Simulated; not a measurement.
## BN with a B vacancy — gradients and hyperfine constants around a point defect

Defect: a B vacancy, cell charge -1, 35 atoms; a supercell of BN (space group P6_3/mmc) built from a structure deposited in the COD, with the ions relaxed around the defect (PBE).

```xyz
35
Lattice="7.4947 0.0000 0.0000 -3.7474 6.4906 0.0000 0.0000 0.0000 6.6357" Properties=species:S:1:pos:R:3 pbc="T T T"
B    -1.2437    3.5885    1.6589
B    -2.5106    5.7828    1.6589
B     2.4804    1.4464    1.6589
B     1.2437    3.5885    1.6589
B     0.0000    5.7694    1.6589
B     5.0143    1.4464    1.6589
B     3.7474    3.6059    1.6589
B     2.5106    5.7828    1.6589
B     1.2455    0.7232    4.9768
B     0.0000    2.8806    4.9768
B    -1.2500    5.0478    4.9768
B     3.7474    0.7222    4.9768
B     2.4971    2.8841    4.9768
B     1.2500    5.0478    4.9768
B     6.2492    0.7232    4.9768
B     4.9976    2.8841    4.9768
B     3.7474    5.0496    4.9768
N     0.0000    1.4424    4.9768
N    -1.2495    3.6059    4.9768
N    -2.4984    5.7691    4.9768
N     2.4985    1.4427    4.9768
N     1.2495    3.6059    4.9768
N     0.0000    5.7694    4.9768
N     4.9963    1.4427    4.9768
N     3.7474    3.6059    4.9768
N     2.4984    5.7691    4.9768
N     1.3039    0.6896    1.6589
N     0.0000    2.9479    1.6589
N    -1.2483    5.0487    1.6589
N     3.7474    0.7202    1.6589
N     2.5051    2.8887    1.6589
N     1.2483    5.0487    1.6589
N     6.1909    0.6896    1.6589
N     4.9896    2.8887    1.6589
N     3.7474    5.0404    1.6589
```

Atom numbers follow the list; atoms alike are taken as one site, whose name carries the number of the first.

The vacancy sits at fractional position (0.1111, 0.2222, 0.2500).

All values are calculated (DFT, PBE, plane waves and PAW, scalar-relativistic, collinear spin, 420 eV cutoff, Γ-centred 3×3×3 k-points, Fermi–Dirac smearing 0.01 eV, cell charge -1), not measured. Start moments as typed (μB): 0 0 0 0 0 0 0 0 0 0 0 0 0 0 0 0 0 0 0 0 0 0 0 0 0 0 0.5 0.5 0 0 0 0 0.5 0 0 by atom.

V_zz is the principal component of the electric field gradient with the largest magnitude, η = (V_xx − V_yy)/V_zz and C_Q = eQV_zz/h.

Moments used: Q(14N) = 20.44 mb; Q(11B) = 40.59 mb.

A_iso = (2μ₀/3) g_e μB g_N μN ρ_s(0)/(2S h), the Fermi-contact part, from the all-electron spin density at the nucleus; none is given for heavy atoms that carry spin.

The last gradient column comes from a run on the pure host: its own cell of 4 atoms at the same lattice, PBE, 15×15×5 k-points, ions relaxed with PBE. Small differences can come from the two k-meshes. Its pressure is 5 GPa.

(1) List the sites by distance from the defect with their parameters.

## Answers

(1) The cell carries 2 unpaired electrons (S = 1).

```csv
site,atoms alike,distance (Å),to the next image (Å),V_zz (10²¹ V/m²),η,C_Q (MHz),V_zz (η) in the pure host,m (μB),A_iso (MHz)
N27,3,1.51,6.24,3.44,0.14,1.70,-0.26 (0.00),0.32,49.0 (14N)
B1,6,2.48,5.01,2.60,0.25,2.55,2.83 (0.00),0.00,3.9 (11B)
N31,3,2.89,5.20,-0.57,0.44,-0.280,-0.26 (0.00),0.01,0.9 (14N)
N18,1,3.32,3.32,-0.72,0.00,-0.358,-0.26 (0.00),0.00,-0.2 (14N)
B9,3,3.62,3.62,2.82,0.04,2.77,2.83 (0.00),0.00,0.0 (11B)
N29,3,3.82,3.82,-0.86,0.91,-0.423,-0.26 (0.00),0.04,9.4 (14N)
N19,6,4.15,4.15,-0.55,0.09,-0.274,-0.26 (0.00),0.00,-0.1 (14N)
B7,1,4.33,4.33,2.76,0.00,2.71,2.83 (0.00),0.00,-1.8 (11B)
B5,1,4.33,4.33,2.64,0.00,2.59,2.83 (0.00),0.00,-2.8 (11B)
B13,3,4.40,4.40,2.78,0.02,2.73,2.83 (0.00),0.00,0.0 (11B)
B11,3,5.06,5.06,2.80,0.01,2.75,2.83 (0.00),0.00,0.0 (11B)
N25,1,5.45,5.45,-0.51,0.00,-0.251,-0.26 (0.00),0.00,0.0 (14N)
N23,1,5.45,5.45,-0.56,0.00,-0.278,-0.26 (0.00),0.00,0.0 (14N)
```

Against the pure host, among the host's own atoms, the gradient tensor moves most on N27 at 1.51 Å, by 3.31 along its most changed direction (V_zz from -0.26 to 3.44, now along another axis); on N23, the farthest listed (5.45 Å), it moves by 0.30. On N27 the largest value lies along another axis than in the host, so the two V_zz can't be compared directly.

The defect repeats with the cell of 35 atoms, so it feels its images. N18, B9, N29, N19, B7, B5 and B13 and others lie about as near to a second image as to the first, so V_zz and η there (zeros too) aren't those beside a lone defect. The relaxation keeps the symmetry of the vacancy's site, so distortions that break it, Jahn–Teller ones too, aren't explored. A uniform background compensates the cell's charge. With a gap of 0.5 eV on this mesh, small gradients can still move by 0.1 × 10²¹ V/m² or more as the k-mesh gets denser. Where η is near 1 the sign of V_zz means little. Semilocal functionals spread defect spins too far and underestimate core polarisation.

Timing: of two timed runs behind this (inputs of 4 to 35 atoms), the shorter took 3.3 s of wall time and the longer 3 min, on one thread of Arm Neoverse V1 or Arm Neoverse V2. Launch command: `dft run input.yaml --threads 1 --pin off --max-ram 3072MiB --backend cpu --events-out ev --progress --plain --runs-dir out`. The machines were shared with other jobs. The program was a development build.
